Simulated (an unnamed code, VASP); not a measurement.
Given: the input of a run of the unnamed code on NiO.

Contents of input.yaml:

```yaml
crystal:
  lattice:
    - [0.0, 2.0859016414, 2.0859016414]
    - [2.0859016414, 0.0, 2.0859016414]
    - [2.0859016414, 2.0859016414, 0.0]
  atoms:
    - { symbol: Ni, position: [0.0, 0.0, 0.0], spin: 1.0 }
    - { symbol: O, position: [0.5, 0.5, 0.5] }
hamiltonian:
  xc: pbesol
  pseudopotentials: { kind: paw }
magnetization:
  spin_polarized: true
kpoints:
  mp_grid: { grid: [11, 11, 11] }
scf:
  occupations: { method: fermi_dirac, width: 0.05 }
output:
  forces: true
  stress: true
  eigenvalues: true
```

Potentials or basis: unnamed-code PAW.

Run with:

```console
$ dft run input.yaml --threads 1 --pin off --max-ram 3584MiB --backend cpu --events-out ev --progress --plain --runs-dir out
```

Task: Set up the same calculation for VASP 6.6.1. Potentials there: VASP PAW PBE potentials, release 64 (Ni, O).

Result: As run (the cutoff follows the program's own potentials):

INCAR

```
ALGO = Normal
EDIFF = 1E-7
ENCUT = 520
GGA = PS
ISIF = 2
ISMEAR = -1
ISPIN = 2
LASPH = T
LCHARG = T
LELF = T
LMAXMIX = 4
LORBIT = 11
LREAL = F
LVHAR = T
LWAVE = F
MAGMOM = 1 0
NBANDS = 19
NELM = 100
PREC = Accurate
SIGMA = 0.05
```

KPOINTS

```
k-points
0
Gamma
  11 11 11
```

The input POSCAR:

```
NiO
1.0
    0.0000000000      2.0859016414      2.0859016414
    2.0859016414      0.0000000000      2.0859016414
    2.0859016414      2.0859016414      0.0000000000
Ni O
1 1
Direct
    0.0000000000      0.0000000000      0.0000000000
    0.5000000000      0.5000000000      0.5000000000
```

Potentials or basis: VASP PAW PBE potentials, release 64 (Ni, O).

Launch:

```console
$ cat potpaw_PBE.64/Ni/POTCAR potpaw_PBE.64/O/POTCAR > POTCAR
$ mpirun -np 1 vasp_std > vasp.out
```

Both were run:

|  | VASP | unnamed code | unnamed code less VASP |
| --- | --- | --- | --- |
| gap on the k mesh at the Fermi level (eV) | none | none | - |
| pressure (GPa) | -7.6 | -7.4 | +0.25 |
| net moment per atom (μB) | 0.67 | 0.70 | +0.030 |
| size of the moment on the site where the two differ most (μB) | 1.12 | 1.15 | +0.025 |

Site moments also hang on the region over which each program counts them. A gap of «none» marks a metal or a gap that the smearing closes. The two sets of potentials don't hold the same shells in valence.

Caveats: a cell with one magnetic atom can't hold antiferromagnetic order, which such compounds often take; semilocal functionals often make such compounds metallic where correlation or magnetic order opens a gap, which also shifts bond lengths; the PAW data sets were made with another functional, which shifts forces and pressure a little (VASP); the pressure holds a Pulay correction of +0.7 GPa for the finite cutoff (unnamed code); the PAW data sets come from PBE, with cores solved anew for the run's functional, which leaves a small shift of forces and pressure (unnamed code). With open d or f shells a metallic result of PBEsol can be an artefact of self-interaction; +U or a hybrid may open a gap.

How long it took:

- unnamed code: 8.4 s of wall time on 1 thread of an Intel Xeon at 2.3 GHz, started by `dft run input.yaml --threads 1 --pin off --max-ram 3584MiB --backend cpu --events-out ev --progress --plain --runs-dir out`.

Each time is that of a single run on a host shared with other jobs, which can slow it. A time includes anything else that the run computed. The unnamed code was a development build.
